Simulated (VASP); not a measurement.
# KCl: convergence, surface energy

KCl, slab, 8 atoms in the cell. PBE; PAW potentials K_sv, Cl (PBE set). VASP 6.6.1.

Wanted: surface energy, atoms not relaxed within 0.02 J/m²; face levels within 0.04 eV.

Crystal: KCl, Fm-3m; Face: (1 0 0); Starting cell: bulk cell relaxed first with the same functional.

Face levels: vacuum level at each face, counted from the middle of the gap.

The series start from vacuum (Å): 12; k spacing (1/Å): 0.35; Smearing SIGMA (eV): 0.05; Cutoff ENCUT (eV): 340; PREC: Accurate; ALGO: Normal; atomic planes: 3. Each series keeps the choices made before it, and each single choice may use up half of a tolerance. Times cover all steps of a run.

## Vacuum (Å)

| Vacuum (Å) | Surface energy, atoms not relaxed (J/m²) | Face levels, largest deviation (eV) | Time (s) |
|---|---|---|---|
| 7 | 0.121 | 0.118 | 36 |
| 9 | 0.120 | 0.058 | 40 |
| 12 | 0.120 | 0.012 | 52 |
| 20 (reference) | 0.120 | 0.000 | 72 |

## k spacing (1/Å)

| k spacing (1/Å) | Surface energy, atoms not relaxed (J/m²) | Face levels, largest deviation (eV) | Time (s) |
|---|---|---|---|
| 0.6 | 0.120 | 0.001 | 26 |
| 0.45 | 0.120 | 0.001 | 51 |
| 0.35 | 0.120 | 0.001 | 52 |
| 0.2 (reference) | 0.120 | 0.000 | 54 |

## Smearing SIGMA (eV)

| Smearing SIGMA (eV) | Surface energy, atoms not relaxed (J/m²) | Face levels, largest deviation (eV) | Time (s) |
|---|---|---|---|
| 0.2 | 0.120 | 0.000 | 20 |
| 0.1 | 0.120 | 0.000 | 20 |
| 0.05 | 0.120 | 0.000 | 26 |
| 0.02 (reference) | 0.120 | 0.000 | 21 |

## Cutoff ENCUT (eV)

| Cutoff ENCUT (eV) | Surface energy, atoms not relaxed (J/m²) | Face levels, largest deviation (eV) | Time (s) |
|---|---|---|---|
| 260 | 0.120 | 0.002 | 13 |
| 300 | 0.120 | 0.000 | 20 |
| 340 | 0.120 | 0.000 | 20 |
| 470 (reference) | 0.121 | 0.000 | 26 |

## PREC

| PREC | Surface energy, atoms not relaxed (J/m²) | Face levels, largest deviation (eV) | Time (s) |
|---|---|---|---|
| Accurate | 0.120 | 0.000 | 13 |
| Normal | 0.121 | 0.001 | 10 |

## ALGO

| ALGO | Surface energy, atoms not relaxed (J/m²) | Face levels, largest deviation (eV) | Time (s) |
|---|---|---|---|
| Normal | 0.120 | 0.000 | 13 |
| Fast | 0.120 | 0.001 | 17 |
| All | 0.120 | 0.000 | 20 |

## Atomic planes

| Atomic planes | Surface energy, atoms not relaxed (J/m²) | Face levels, largest deviation (eV) | Time (s) |
|---|---|---|---|
| 2 | 0.120 | 0.036 | 9.1 |
| 3 | 0.120 | 0.024 | 13 |
| 4 | 0.120 | 0.014 | 18 |
| 7 (reference) | 0.122 | 0.000 | 41 |

## Question

The rows run from the loosest to the tightest (no order: PREC, ALGO). For each series: choose the loosest value from which every tighter one stays within half of the tolerance; where there is no order, keep the first row unless others stay within half of the tolerance and take at least 30 % less time, and then take the fastest.

## Answer

- vacuum (Å): 12
- k spacing (1/Å): 0.6
- Smearing SIGMA (eV): 0.2
- Cutoff ENCUT (eV): 260
- PREC: Accurate
- ALGO: Normal
- atomic planes: 4

- Smearing SIGMA (eV): the looser choice saves no time here (20 s against 21 s for 0.02).

Also changed on the way: k-point spacing in the plane (1/Å): from 0.35 to 0.6.

## All choices together

| Input | Surface energy, atoms not relaxed (J/m²) | Face levels, largest deviation (eV) | Time (s) |
|---|---|---|---|
| program defaults, 7 A of vacuum, k spacing 0.5 1/A (naive) | 0.126 | 0.135 | 5.5 |
| chosen settings | 0.120 | 0.024 | 18 |
| reference settings throughout | 0.121 | 0.000 | 536 |

The tolerance is met.

The naive input against the chosen one: PREC left to the program instead of Accurate; ENCUT left to the program instead of 260; EDIFF left to the program instead of 1e-7; ISMEAR left to the program instead of 0; SIGMA left to the program instead of 0.2; LASPH left to the program instead of yes; NELM left to the program instead of 120; AMIN left to the program instead of 0.01.

Values of the reference run: Face levels: 3.641, 3.641 eV.

## The input

INCAR.step1:
```
SYSTEM = KCl
PREC = Accurate
ENCUT = 260
EDIFF = 1E-6
ISMEAR = 0
SIGMA = 0.2
LREAL = .FALSE.
LASPH = .TRUE.
ALGO = Normal
NELM = 120
LWAVE = .FALSE.
LCHARG = .FALSE.
GGA = PE
KPAR = 4
```

INCAR.step2, as INCAR.step1 but for:
```
- EDIFF = 1E-6
- KPAR = 4
+ EDIFF = 1E-7
+ LVHAR = .TRUE.
+ LVACPOTAV = .TRUE.
+ LDIPOL = .TRUE.
+ IDIPOL = 3
+ DIPOL = 0.5 0.5 0.5
+ AMIN = 0.01
```

KPOINTS.step1:
```
Automatic mesh
0
Gamma
  3 3 17
  0 0 0
```

KPOINTS.step2:
```
Automatic mesh
0
Gamma
  3 3 1
  0 0 0
```

POSCAR.step1:
```
KCl
1.0
    4.5145473002      0.0000000000      0.0000000000
    0.0000000000      4.5145473002      0.0000000000
    2.2572736501      2.2572736501      3.1922670100
K Cl
1 1
Direct
    0.0000000000      0.0000000000      0.0000000000
    0.5000000000      0.5000000000      0.0000000000
```

POSCAR.step2:
```
KCl
1.0
    4.5145473002      0.0000000000      0.0000000000
    0.0000000000      4.5145473002      0.0000000000
    0.0000000000      0.0000000000     21.5768010298
K Cl
4 4
Direct
    0.2500000000      0.2500000000      0.2780764392
    0.7500000000      0.7500000000      0.4260254797
    0.2500000000      0.2500000000      0.5739745203
    0.7500000000      0.7500000000      0.7219235608
    0.7500000000      0.7500000000      0.2780764392
    0.2500000000      0.2500000000      0.4260254797
    0.7500000000      0.7500000000      0.5739745203
    0.2500000000      0.2500000000      0.7219235608
```

Commands (each step's output is kept before the next begins):
```
cat potpaw_PBE.64/K_sv/POTCAR potpaw_PBE.64/Cl/POTCAR > POTCAR
cp INCAR.step1 INCAR
cp KPOINTS.step1 KPOINTS
cp POSCAR.step1 POSCAR
mpirun -np 4 vasp_std > vasp.out
rm WAVECAR CHG
cp INCAR.step2 INCAR
cp KPOINTS.step2 KPOINTS
cp POSCAR.step2 POSCAR
mpirun -np 4 vasp_std > vasp.out
```

Limits: The face is cut as in the bulk; no reconstruction is tried; the atoms keep their starting positions, so the number serves for convergence, not as the relaxed result; band edges are those on the mesh, and even and odd meshes hold different points.

The chosen input took VASP 6.6.1 18 s on 4 cores (Intel Xeon Platinum 8259CL @ 2.50GHz (Skylake/Cascade Lake)), a shared host.
